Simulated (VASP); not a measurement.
# Te2Pd (Merenskyite): relaxation of shape and atoms at fixed volume with PBE

Crystal: Te2Pd (Merenskyite).

```
Te Pd
1.0
     4.04572    0.00000    0.00000
    -2.02286    3.50370    0.00000
     0.00000    0.00000    5.12881
Te Pd
2 1
Cartesian
  0.0000 2.3358 1.3485
  2.0229 1.1679 3.7803
  0.0000 0.0000 0.0000
```

The cell isn't the ideal one: a relaxed cell with its volume scaled by 0.96.

| Quantity | Value |
| --- | --- |
| Program | VASP 6.6.1 |
| Task | relaxation of shape and atoms at fixed volume |
| Functional | PBE |
| Potentials or basis | VASP PAW PBE potentials, release 64 (Te, Pd) |
| Cutoff | 600 eV |
| k mesh | 12 × 12 × 7 |
| Occupations | methfessel-paxton, width 0.1 eV |
| Spin | no spin polarisation |
| Further INCAR settings | ALGO = Normal; EDIFF = 1e-07; IBRION = 2; EDIFFG = -0.01; NSW = 40; ISIF = 4 |

* Energy gained by relaxing: 3.4 meV/atom
* Ionic steps: 4
* Pressure after relaxing: 2.5 GPa
* Band gap on the k mesh: none (metal or under the smearing width)

Forces in eV/Å, atoms in the order of the input:
```
Te   0.000  0.000 -0.003
Te   0.000  0.000  0.003
Pd   0.000  0.000  0.000
```

Step by step:
| step | energy change (eV) | largest force (eV/Å) | pressure (GPa) |
| --- | --- | --- | --- |
| 1 | 0.0000 | 0.2746 | 3.65 |
| 2 | -0.0067 | 0.1577 | 3.16 |
| 3 | -0.0099 | 0.0461 | 2.34 |
| 4 | -0.0102 | 0.0027 | 2.51 |

Final structure:
```yaml
crystal:
  lattice:
    - [4.06404, 0.00000, 0.00000]
    - [-2.03202, 3.51956, 0.00000]
    - [0.00000, 0.00000, 5.08267]
  atoms:
    - { symbol: Te, position: [0.33333, 0.66667, 0.26931] }
    - { symbol: Te, position: [0.66667, 0.33333, 0.73069] }
    - { symbol: Pd, position: [0.00000, 0.00000, 0.00000] }
```

Levels at points of the mesh, in eV from the Fermi level:
| k point | band 9 | band 10 | band 11 | band 12 | band 13 | band 14 |
| --- | --- | --- | --- | --- | --- | --- |
| (0.00, 0.00, 0.00) | -0.06 | -0.06 | 0.55 | 0.55 | 1.87 | 3.08 |
| (0.50, 0.00, 0.00) | -3.01 | -2.73 | -2.32 | 0.00 | 2.41 | 3.98 |

Run time: 2.1 min on 1 thread of Intel(R) Xeon(R) 6975P-C (Granite Rapids), with other jobs on the host, peak memory 0.32 GiB.

Spin-orbit coupling is left out, which matters for the levels of Te.
